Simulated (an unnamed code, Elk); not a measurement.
## TaS₂ by two all-electron programs

```yaml
crystal:
  lattice:
    - [3.35000, 0.00000, 0.00000]
    - [-1.67500, 2.90119, 0.00000]
    - [0.00000, 0.00000, 5.86000]
  atoms:
    - { symbol: Ta, position: [0.00000, 0.00000, 0.00000] }
    - { symbol: S, position: [0.33333, 0.66667, 0.25000] }
    - { symbol: S, position: [0.66667, 0.33333, 0.75000] }
```

Atoms are numbered in the order listed.

The conventional cell has a = 3.350 Å, b = 3.350 Å, c = 5.860 Å, α = 90.00°, β = 90.00°, γ = 120.00°. Ta (atom 1) is surrounded by 6 S at 2.43 Å. S (atom 2) has 3 Ta at 2.43 Å as nearest neighbours.

The cell comes from COD entry 1537360, which wasn't checked; take it as a given geometry. It differs from other determinations.

Spin polarisation is left out, and whether a magnetic state lies lower isn't shown here.

No spin–orbit coupling, which matters for the heavy atoms here.

All numbers are computed: DFT, PBE, all-electron LAPW, scalar-relativistic (unnamed code); DFT, PBE, all-electron APW+lo, Dirac cores, scalar-relativistic bands (Elk 11.2.3 with local patches).

For LAPW: a Γ-centred 8×8×4 k mesh, Fermi–Dirac smearing of 0.02 eV, basis error target 1 meV/atom, no spin polarisation. Elk uses a Γ-centred 8×8×4 k mesh, Fermi–Dirac smearing of 0.0272 eV, R·Kmax = 8 on the mean sphere radius, lmax = 10; local orbitals for empty d or f shells were added to the species files.

Levels are in eV from the Fermi level of each run, named by the unnamed code's filling and matched by band index.

Problem. Give the gap or its absence and band levels at some symmetry points as each program finds them.

Solution. Gap: none: with an odd electron count and no spin polarisation the bands can't all be full, a metal in this set-up (spin order or a larger cell could open a gap).
```json
{"quantity": "third level below zero at Γ (0.000, 0.000, 0.000)", "unnamed code": "-0.840", "Elk": "-0.838", "difference": "+0.002"}
{"quantity": "lowest empty level at Γ (0.000, 0.000, 0.000)", "unnamed code": "0.245", "Elk": "0.248", "difference": "+0.003"}
{"quantity": "third empty level at Γ (0.000, 0.000, 0.000)", "unnamed code": "4.050", "Elk": "4.061", "difference": "+0.011"}
{"quantity": "third level below zero at L (0.500, 0.000, 0.500)", "unnamed code": "-2.291", "Elk": "-2.286", "difference": "+0.005"}
{"quantity": "highest filled level at L (0.500, 0.000, 0.500)", "unnamed code": "-1.279", "Elk": "-1.277", "difference": "+0.002"}
{"quantity": "lowest empty level at L (0.500, 0.000, 0.500)", "unnamed code": "2.424", "Elk": "2.426", "difference": "+0.002"}
{"quantity": "third empty level at L (0.500, 0.000, 0.500)", "unnamed code": "4.380", "Elk": "4.386", "difference": "+0.006"}
{"quantity": "third level below zero at K (0.333, 0.333, 0.000)", "unnamed code": "-3.851", "Elk": "-3.846", "difference": "+0.005"}
{"quantity": "highest filled level at K (0.333, 0.333, 0.000)", "unnamed code": "-3.236", "Elk": "-3.232", "difference": "+0.004"}
{"quantity": "lowest empty level at K (0.333, 0.333, 0.000)", "unnamed code": "1.138", "Elk": "1.137", "difference": "-0.001"}
{"quantity": "third empty level at K (0.333, 0.333, 0.000)", "unnamed code": "2.104", "Elk": "2.106", "difference": "+0.002"}
```

Problem. How closely do the listed levels (all under 8 eV) agree, and where least?

Solution. On average within 4 meV; the largest difference is 11 meV, for the third empty level at Γ (0.000, 0.000, 0.000). Mesh, smearing or basis can differ between the runs, so the differences give a measure of numerical error and don't rank the programs.

Wall times with 3 atoms in the input: unnamed code, 41 s on one thread (processor not recorded). The unnamed code was a development build.
